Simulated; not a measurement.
# Zn2SeS (P-4m2): a series of runs, part 2 of 3

Earlier steps stand in the parts before.

## 4. Relaxation of cell and atoms, PBEsol+D3(BJ)-ATM

input.yaml reads:

```yaml
crystal:
  lattice:
    - [3.90928706, 0.0, 0.0]
    - [0.0, 3.90928706, 0.0]
    - [0.0, 0.0, 5.52211514]
  atoms:
    - { symbol: Se, position: [0.0, 0.0, 0.5] }
    - { symbol: Zn, position: [0.0, 0.5, 0.23693637] }
    - { symbol: Zn, position: [0.5, 0.0, 0.76306363] }
    - { symbol: S, position: [0.5, 0.5, 0.0] }
hamiltonian:
  xc: pbesol
  pseudopotentials: { kind: paw }
  dispersion: d3bjatm
kpoints:
  mp_grid: { grid: [7, 7, 5] }
scf:
  occupations: { method: fermi_dirac, width: 0.05 }
output:
  forces: true
  stress: true
  eigenvalues: true
relax:
  f_tol: 0.01
  max_steps: 40
  cell: { stress_tol: 0.05 }
```

Potentials or basis: built-in PAW.

Started as:

```
$ dft run input.yaml --threads 2 --pin off --max-ram 5632MiB --backend cpu --events-out ev --progress --plain --runs-dir out
```

The log of the run:

```text
Warning: RAYON_NUM_THREADS=2 ignored (pool sized by the plan → 2); use --threads N
Engine: dft, x86_64-unknown-linux-gnu
Pseudopotentials: kind: paw
Pseudopotential: Se, paw, valence charge 16, recommended cutoff 420 eV (normal), Se.paw
Pseudopotential: Zn, paw, valence charge 12, recommended cutoff 420 eV (normal), Zn.paw
Pseudopotential: S, paw, valence charge 6, recommended cutoff 420 eV (normal), S.paw
Functional definition: PBEsol
  exchange = pbesol_x
  correlation = pbesol_c
Crystal: 4 atoms, lattice volume = 84.392 Å³
Basis set: ecut = 420 eV, 1675 PW (Γ), exchange–correlation on 54×54×80 points (8 copies of the dense FFT grid, shifted against one another)
Bands: 28, of which v1, the nominal top of the filled ones, is band 23 counted from 1 (22 counted from 0)
Symmetry: 8 space group operations
Space group: P-4m2 (ITA 115), of the structure as read, at distance tolerance 4.4e-5 Å
k-points: 30 of 245 (time reversal used)
Non-local potential: Se, projectors of the file, l = 0: 2, l = 1: 2, l = 2: 3, l = 3: 1
Non-local potential: Zn, projectors of the file, l = 0: 2, l = 1: 2, l = 2: 3, l = 3: 1
Non-local potential: S, projectors of the file, l = 0: 2, l = 1: 2, l = 2: 2
PAW form: soft (Blöchl's): semilocal exchange-correlation on the pseudo side does not see the compensation charge
PAW frozen core: Se, regenerated for the run's functional, and the local potential with it (the file was generated under x = pbe(κ = 0.804, μ = 0.2195149727645171), c = pbe(β = 0.06672455060314922))
PAW frozen core: Zn, regenerated for the run's functional, and the local potential with it (the file was generated under x = pbe(κ = 0.804, μ = 0.2195149727645171), c = pbe(β = 0.06672455060314922))
PAW frozen core: S, regenerated for the run's functional, and the local potential with it (the file was generated under x = pbe(κ = 0.804, μ = 0.2195149727645171), c = pbe(β = 0.06672455060314922))
PAW one-centre angular grid: Se, 590 points (default); XC on 64 Gauss nodes
PAW one-centre angular grid: Zn, 590 points (default); XC on 64 Gauss nodes
PAW one-centre angular grid: S, 110 points (default); XC on 64 Gauss nodes
Initial density: superposition of atomic densities (neutral atoms: chi_scale 0, normalization atom), corrected by the library's trained network
Initial wavefunctions: pseudopotential atomic-orbital guess
Functional: x = pbesol(κ = 0.804, μ = 0.12345679012345678), c = pbesol(β = 0.046)
SCF iter   1: F=—  HF=-12874.872346 eV  |F-HF|=—  |Δ(HF+E_count)|=         —  Δρ=4.76e-3  dr2=2.23e-2  ethr=1.77e-3  ⟨swp⟩=5.9  Hψ=3851  notcnv=0
preconditioner: auto → Resta (q_TF=auto, 2.466 Å⁻¹)  ε∞=6.0  [insulator: Δε(μ)=1.456 eV  Ē_g=10.838 eV  σ=0.050 eV  W_gap=1.00  n_scr=20 (ndim 8)  ℏωp=24.3 eV  f_vac=0.070  D(μ)=0.00/eV (n_scr^D=0)  ε∞_Penn≈6.0]
SCF iter   2: F=—  HF=-12874.865993 eV  |F-HF|=—  |Δ(HF+E_count)|=   6.35e-3  Δρ=1.74e-3  dr2=4.71e-3  ethr=4.86e-5  ⟨swp⟩=2.0  Hψ=1637  notcnv=0  defer=6
SCF iter   3: F=—  HF=-12874.865156 eV  |F-HF|=—  |Δ(HF+E_count)|=   8.37e-4  Δρ=1.34e-3  dr2=1.11e-3  ethr=1.02e-5  ⟨swp⟩=2.0  Hψ=1323  notcnv=0  defer=6
SCF iter   4: F=—  HF=-12874.864789 eV  |F-HF|=—  |Δ(HF+E_count)|=   3.67e-4  Δρ=3.89e-4  dr2=1.47e-4  ethr=2.42e-6  ⟨swp⟩=2.0  Hψ=1213  notcnv=0  defer=6
SCF iter   5: F=—  HF=-12874.864850 eV  |F-HF|=—  |Δ(HF+E_count)|=   6.06e-5  Δρ=1.04e-4  dr2=1.46e-5  ethr=3.21e-7  ⟨swp⟩=2.9  Hψ=1350  notcnv=0  defer=6
SCF iter   6: F=—  HF=-12874.864835 eV  |F-HF|=—  |Δ(HF+E_count)|=   1.46e-5  Δρ=3.92e-5  dr2=1.32e-6  ethr=3.18e-8  ⟨swp⟩=2.0  Hψ=1353  notcnv=0  defer=6
[... 40 lines left out ...]
Initial wavefunctions: pseudopotential atomic-orbital guess (no wavefunctions were taken with the density)
iter 1 solved again at ethr=8.40e-8 eV; its pass at ethr=3.10e-3 eV (dr2=3.86e-5 eV) is discarded
SCF iter   1: F=—  HF=-12874.898152 eV  |F-HF|=—  |Δ(HF+E_count)|=         —  Δρ=6.01e-5  dr2=7.98e-7  ethr=8.40e-8  ⟨swp⟩=3.0  Hψ=6236  notcnv=0
SCF iter   2: F=—  HF=-12874.898128 eV  |F-HF|=—  |Δ(HF+E_count)|=   2.32e-5  Δρ=8.45e-5  dr2=2.86e-6  ethr=1.74e-9  ⟨swp⟩=2.0  Hψ=1530  notcnv=0
SCF iter   3: F=—  HF=-12874.898128 eV  |F-HF|=—  |Δ(HF+E_count)|=   1.38e-7  Δρ=1.67e-5  dr2=9.68e-8  ethr=1.74e-9  ⟨swp⟩=2.0  Hψ=1320  notcnv=0
SCF iter   4: F=—  HF=-12874.898128 eV  |F-HF|=—  |Δ(HF+E_count)|=   2.02e-7  Δρ=2.81e-6  dr2=4.06e-9  ethr=2.10e-10  ⟨swp⟩=2.0  Hψ=1370  notcnv=0
SCF iter   5: F=—  HF=-12874.898128 eV  |F-HF|=—  |Δ(HF+E_count)|=   1.18e-8  Δρ=1.84e-6  dr2=1.42e-9  ethr=8.83e-12  ⟨swp⟩=2.0  Hψ=1530  notcnv=0
SCF iter   6: F=—  HF=-12874.898128 eV  |F-HF|=—  |Δ(HF+E_count)|=   2.27e-9  Δρ=4.81e-7  dr2=1.57e-10  ethr=3.09e-12  ⟨swp⟩=2.0  Hψ=1530  notcnv=0
SCF iter   7: F=-12874.898128 eV  HF=-12874.898128 eV  |F-HF|=1.64e-11  |Δ(HF+E_count)|=  2.06e-10  Δρ=1.34e-7  dr2=2.11e-11  ethr=1.00e-12  ⟨swp⟩=4.1  Hψ=3036  notcnv=0
SCF 5 converged in 7 iterations: F = -12874.898128 eV  dr2 = 2.11e-11
relax step   5: F+E_penalty+E_count = -12874.89812809 eV  Δ(F+E_penalty+E_count) = +1.236e-3 eV  max|allowed force component| = 1.120e-4 eV/Å  Δτ_max = 0.0000 Å  P = -0.003 GPa  Ω = 80.903 Å³  stress off target by 3.37e-3 GPa  SCF on the basis re-selected at this cell (its energy is not comparable with the rows above)  (7 SCF iters)
basis re-selected at this cell: Δ(F+E_penalty+E_count) = +1.236e-3 eV, ΔP = -0.001 GPa vs the last step (what re-selecting the basis moved, of the pressure what is left beyond the Pulay correction that the steps carried, after the strain that the cell walked since its last selection, with what the two solves' SCF thresholds leave and, on support functions, any second-order correction that the steps lacked; it is no measure of the basis error at this ecutwfc). This SCF's stress stands 3.37e-3 GPa from its target on what of the cell is left free (relax.cell.stress_tol is 5.00e-2 GPa) and its largest allowed force component is 1.12e-4 eV/Å (relax.f_tol is 1.00e-2 eV/Å): within both
SCF converged after 7 iterations
Free energy (F): -12874.898128 eV
Harris-Foulkes:  -12874.898128 eV  (|F-HF|=1.64e-11)
Internal energy: -12874.898128 eV  (E = F + TS)
E sigma→0 (E₀):  -12874.898128 eV
Fermi energy:    7.772410 eV
--- Per-component energies (eV) ---
  E_band       = -361.093463
  E_kinetic    = 490.345012
  E_local      = -6495.644934  (includes V_loc(G=0)·N_el)
  E_nonlocal   = 665.903735
  E_hartree    = 2924.165006
  E_xc         = -472.093645
  E_vxc        = -292.205841  (∫ρ·V_xc dr)
  E_paw        = -6033.032285  (= ΣΔE_a)
  E_vpaw       = -577.820361  (= ΣTr[D̂ρ^β])
  E_aug_tail   = -0.001324  (compensation charges beyond the density's cutoff)
  E_ewald      = -3956.150555
  E_disp       = -1.054249  (pairwise vdW)
  E_core_change = 2.665110  (= ΣΔE_core)
  E_smearing   = -0.000000  (= −TS)
  E_closure    = 0.000000  (closes the sum)
  Σ components = -12874.898128   (vs F -12874.898128, Δ=0.00e0)
--- Forces (eV/Å), atoms counted from 1 ---
  atom   1  Se    -0.00000000    -0.00000000     0.00000000
  atom   2  Zn     0.00000000     0.00000000     0.00011200
  atom   3  Zn     0.00000000     0.00000000    -0.00011200
  atom   4  S     -0.00000000    -0.00000000     0.00000000
  max |Σ_I F_I| component: 1.13e-16 eV/Å
--- Stress (GPa, compression-positive) ---
       -0.003370       0.000000       0.000000
        0.000000      -0.003370       0.000000
        0.000000       0.000000      -0.002990
  P = ⅓ Tr σ = -0.0032 GPa (-0.032 kbar)
--- Band table (eV; the first three rows and the last of 30) ---
  k-point 0: bands = ["-39.9263", "-39.9263", "-39.9246", "-39.9143", "-39.9087", "-6.6832", "-5.4015", "0.1314", "0.1934", "0.1934", "0.2327", "0.5373", "0.5373", "0.6813", "0.6817", "0.7543", "0.9023", "1.9690", "4.4121", "4.4121", "6.8508", "6.9166", "6.9166", "8.5651", "9.8362", "10.4773", "12.8530", "12.8530"]
  k-point 1: bands = ["-39.9263", "-39.9263", "-39.9246", "-39.9143", "-39.9087", "-6.5800", "-5.5483", "0.1249", "0.2155", "0.2155", "0.2164", "0.4982", "0.4982", "0.6679", "0.6872", "0.7483", "0.7635", "2.4523", "4.5867", "4.5867", "5.9518", "6.6203", "6.6203", "9.4964", "10.0798", "10.6675", "12.3666", "13.3084"]
  k-point 2: bands = ["-39.9263", "-39.9263", "-39.9246", "-39.9143", "-39.9087", "-6.2945", "-5.9026", "0.1154", "0.1849", "0.2720", "0.2720", "0.4152", "0.4152", "0.6288", "0.6762", "0.7008", "0.7348", "3.4531", "4.6576", "5.0147", "5.0147", "6.0190", "6.0190", "10.4110", "10.9709", "10.9789", "11.5360", "14.4412"]
  k-point 29: bands = ["-39.9264", "-39.9264", "-39.9243", "-39.9135", "-39.9088", "-5.4702", "-5.3880", "0.2896", "0.2927", "0.4290", "0.4839", "0.5880", "0.6108", "0.6800", "0.6888", "0.9741", "1.0424", "1.9312", "2.0382", "3.5109", "3.8130", "4.3858", "4.5452", "11.4160", "11.9555", "12.3898", "12.8721", "13.9738"]
--- Relaxed structure (4 steps of the walk, 4 accepted, 1 SCFs on fresh bases) ---
  F+E_penalty+E_count = -12874.89812809 eV   max|allowed force component| = 1.120e-4 eV/Å   (the final SCF, on the basis selected at the relaxed cell)
  cell:  # Å, volume = 80.9027 Å³
    - [3.853872407895481, 0.0, 4.291191168579606e-33]
    - [0.0, 3.853872407895481, 0.0]
    - [6.0615788395564225e-33, 0.0, 5.447139160697776]
  atoms:
    - { symbol: Se, position: [-5.234459722462638e-34, 0.0, 0.5] }
    - { symbol: Zn, position: [1.324010400387608e-33, 0.5, 0.23644379184611547] }
    - { symbol: Zn, position: [0.5, 0.0, 0.7635562081538846] }
    - { symbol: S, position: [0.5, 0.5, 0.0] }
```

Wall time 6.6 s (2 threads of AMD EPYC 9R45 (Zen 5), shared host); peak memory 0.45 GiB.

What came out:

```yaml
Free_energy: -12874.8981 eV
Relaxed_volume: 20.23 Å³/atom
Relaxed_cell: a = 3.854 Å, b = 3.854 Å, c = 5.447 Å, α = 90.00°, β = 90.00°, γ = 90.00°
Space_group_after_relaxing_to_0.05_Å: P-4m2 (No. 115)
Energy_gained_by_relaxing: 8.3 meV/atom
Ionic_steps: 5
Pressure_after_relaxing: 0.0 GPa
Band_gap_on_the_k_mesh: 1.65 eV, direct
```

Step by step:
```tsv
step	energy change (eV)	largest force (eV/Å)	volume (Å³)
1	0.0000	0.0055	84.39
2	-0.0305	0.0568	81.98
3	-0.0345	0.0006	80.82
4	-0.0345	0.0001	80.90
5	-0.0333	0.0001	80.90
```

Final structure:
```
CELL_PARAMETERS angstrom
3.85387 0.00000 0.00000
0.00000 3.85387 0.00000
0.00000 0.00000 5.44714
ATOMIC_POSITIONS crystal
Se 0.00000 0.00000 0.50000
Zn 0.00000 0.50000 0.23644
Zn 0.50000 0.00000 0.76356
S 0.50000 0.50000 0.00000
```

Levels at points of the mesh, in eV from the valence-band top:
```
           k point  band 21  band 22  band 23  band 24  band 25  band 26
(0.00, 0.00, 0.00)    -0.07     0.00     0.00     1.65     2.92     3.56
```

Caveat: odd divisions of the mesh miss points on the zone boundary, where band edges often lie, so the gap on the mesh can be too wide; the plane-wave basis is chosen anew once the cell has moved, so the energies of steps on either side of that aren't comparable; the PAW data sets come from PBE, with cores solved anew for the run's functional, which leaves a small shift of forces and pressure.

(Part 2 of 3 ends here.)
